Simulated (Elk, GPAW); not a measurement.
# InP: energy against volume and a worked fit

The structure is cubic, space group F-43m (No. 216). Conventional cell: a = 5.861 Å, b = 5.861 Å, c = 5.861 Å, α = 90.00°, β = 90.00°, γ = 90.00°. In (site symmetry -43m) has 4 P at 2.54 Å as nearest neighbours. Around P (site symmetry -43m) lie 4 In at 2.54 Å.

The cell was scaled at fixed shape and fractions and run with GPAW, PAW data sets generated for this functional, cutoff 600 eV; PBE, k mesh 6 × 6 × 6 on the cell of 2 atoms, fermi-dirac occupations of 0.05 eV, no spin polarisation, no spin-orbit coupling. Energies are those that the program minimises, any entropy of the smearing included.

```csv
V (Å³/atom),energy over the lowest row (meV/atom)
23.6566,63.35
24.1600,40.18
24.6633,22.81
25.1666,?
25.6700,3.24
26.1733,0.00
26.6766,0.53
```

Fit the third-order Birch-Murnaghan form, give V0, B0 and B′, and predict the energy left open.

With y = (V0/V)^(2/3), E = E0 + (9 V0 B0/16) [(y - 1)³ B′ + (y - 1)² (6 - 4y)]. Least squares through the rows shown give V0 = 26.3481 Å³/atom, E0 = -0.22 meV, B0 = 60.56 GPa (1 eV/Å³ = 160.218 GPa) and B′ = 4.61, with a largest miss of 0.01 meV. At V = 25.1666 the form with these constants gives 10.69 meV; the run gave 10.67 meV an atom. Other set-ups at this level, from all their volumes (Å³/atom, GPa): Elk, all-electron APW+lo, large basis: V0 26.457, B0 59.92; GPAW, GPAW PAW data sets (gpaw-data 1.2.1): V0 26.348, B0 60.53. Measured volume: 25.26 Å³/atom (pmc:5775340, doi:10.1038/s41598-018-19679-2), so the fit lies +4.3 % from it. The runs are for a static lattice.

The equilibrium volume is too large, as is usual for PBE in III-V semiconductors. The all-electron result lies far closer to the GPAW fit than to experiment, so the PAW data sets can't account for most of the excess. Its likely source is the functional: PBE's gradient correction favours inhomogeneous densities and tends to weaken bonding, notably in compounds of heavier elements such as indium. Zero-point and thermal motion would normally expand the lattice further, so including them should widen the disagreement rather than remove it.

The positive B′ reflects the anharmonicity of the polar covalent In–P bonds: compression sharpens short-range repulsion, whereas stretching weakens the restoring force. An overexpanded lattice therefore also tends to be too soft, and part of any underestimate of the bulk modulus would follow from the volume error. The close prediction of the omitted energy supports the smooth interpolation, not the accuracy of PBE. With only one point beyond the fitted minimum, the curve says little about InP under substantial expansion.

Wall times with 2 atoms in the input: PBE equation of state in GPAW (2 runs), 24 s each on one thread of AMD EPYC 9R45 (Zen 5). Each time covers all that its run computed. The hosts were shared, so the times are rough.
